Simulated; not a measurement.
# Alloying Ge with Si

All numbers below come from an electronic-structure code, DFT PBEsol, scalar-relativistic, plane waves, PAW. (420 eV cutoff, 10×6×6 k-mesh, Gaussian smearing of 0.10 eV, no spin polarisation)

Starting point, cell and atoms relaxed:

```yaml
crystal:
  lattice:
    - [1.99848, 3.46148, 0.00000]
    - [0.00000, 0.00000, 6.59637]
    - [5.99545, -3.46148, 0.00000]
  atoms:
    - { symbol: Ge, position: [0.50000, 0.06291, 0.16667] }
    - { symbol: Ge, position: [0.00000, 0.06291, 0.66667] }
    - { symbol: Ge, position: [0.50000, 0.56291, 0.83333] }
    - { symbol: Ge, position: [0.00000, 0.56291, 0.33333] }
    - { symbol: Ge, position: [0.50000, 0.43709, 0.16667] }
    - { symbol: Ge, position: [0.00000, 0.43709, 0.66667] }
    - { symbol: Ge, position: [0.50000, 0.93709, 0.83333] }
    - { symbol: Ge, position: [0.00000, 0.93709, 0.33333] }
```

Si takes some of the 8 Ge sites (atoms counted from 1 in the order above); cell and atoms are relaxed within the symmetry of each ordered start. The mixing energy is per mixed site over the two end members in this structure and cell, which needn't be the stable phases, so a gain doesn't show that the mixture is stable. These are small ordered cells, not random alloys. Gaps are Kohn–Sham gaps over the whole zone.

End members: Ge at 22.82 Å³/atom and Si at 20.03 Å³/atom.

(1) Do Ge and Si mix with a gain or a cost in energy here?

(2) How well does Vegard's rule hold for the volume?

Answers

(1) With a cost in all cells computed: 5.6 meV/site at x = 0.125 (sites 7), 9.1 meV/site at x = 0.250 (sites 3 6), 10.9 meV/site at x = 0.250 (sites 3 4), 9.6 meV/site at x = 0.500 (sites 1 4 5 7), 10.8 meV/site at x = 0.500 (sites 3 4 5 7), 7.0 meV/site at x = 0.750 (sites 1 3 4 5 7 8).

(2) The excess over the straight line is -0.36 % at x = 0.125, -0.51 % at x = 0.250, -0.58 % at x = 0.250, -0.75 % at x = 0.500, -0.72 % at x = 0.500, -0.53 % at x = 0.750.

Cost: 8 runs of about 20 core-minutes in all, on Intel Xeon 6975P-C (Granite Rapids) (shared hosts).